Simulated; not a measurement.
## LuB$_{2}$Ru, a database entry at a rescaled volume

```
Lu Ru B
1.0
     5.78941    0.00000    0.00000
     0.00000    5.21136    0.00000
     0.00000    0.00000    6.26281
Lu Ru B
4 4 8
Direct
  0.01050 0.25000 0.16480
  0.48950 0.75000 0.66480
  0.51050 0.25000 0.33520
  0.98950 0.75000 0.83520
  0.18160 0.25000 0.68240
  0.31840 0.75000 0.18240
  0.68160 0.25000 0.81760
  0.81840 0.75000 0.31760
  0.35800 0.08400 0.96400
  0.14200 0.91600 0.46400
  0.85800 0.41600 0.53600
  0.64200 0.58400 0.03600
  0.64200 0.91600 0.03600
  0.85800 0.08400 0.53600
  0.14200 0.58400 0.46400
  0.35800 0.41600 0.96400
```

The numbers come from plane-wave PAW DFT: PBE, collinear spin, 420 eV, 3×4×3 Γ-centred k points, cold occupations (width 0.0542 eV). Nothing was relaxed.

The state carries no moments; the state need not be the lowest.

**Question.** Give the Bader charges.

**Answer.** Bader charges in e: Lu +1.55, B -0.58, Ru -0.40. In the mean Lu gives up most and B takes most.

**Question.** Where is the largest force?

**Answer.** The largest is on B9 (and as large on other atoms): 0.58 eV/Å, components (0.50, -0.29, 0.06). It makes 120° with the line to a nearest neighbour, B16 at 1.73 Å.

**Question.** What is the formation energy?

**Answer.** -0.63 eV an atom against the elements' usual phases (free molecules for gases, crystals otherwise, with no correction for O₂ or N₂), so it is bound against them; other compounds may still compete. Relaxing would lower it.

**Question.** Metal or insulator?

**Answer.** It is a metal, with about 10 states/eV a cell as the mean within 0.25 eV of the Fermi level, mostly Ru d (51 %), B p (25 %) and Lu d (18 %).

**Question.** Is the cell too large or too small?

**Answer.** The pressure is 2.9 GPa (compression positive), so with the atoms held at these fractions the cell would first expand. The principal stresses 1.2, 2.8, 4.6 GPa differ, so its shape would change too.

Origin: a database entry at a rescaled volume. Caveats: the k mesh is coarse if the cell is a metal.

Cost: the run behind this (16 atoms in its input) took 3.4 min (wall time) on 2 threads (processor not recorded). The program was a development build.
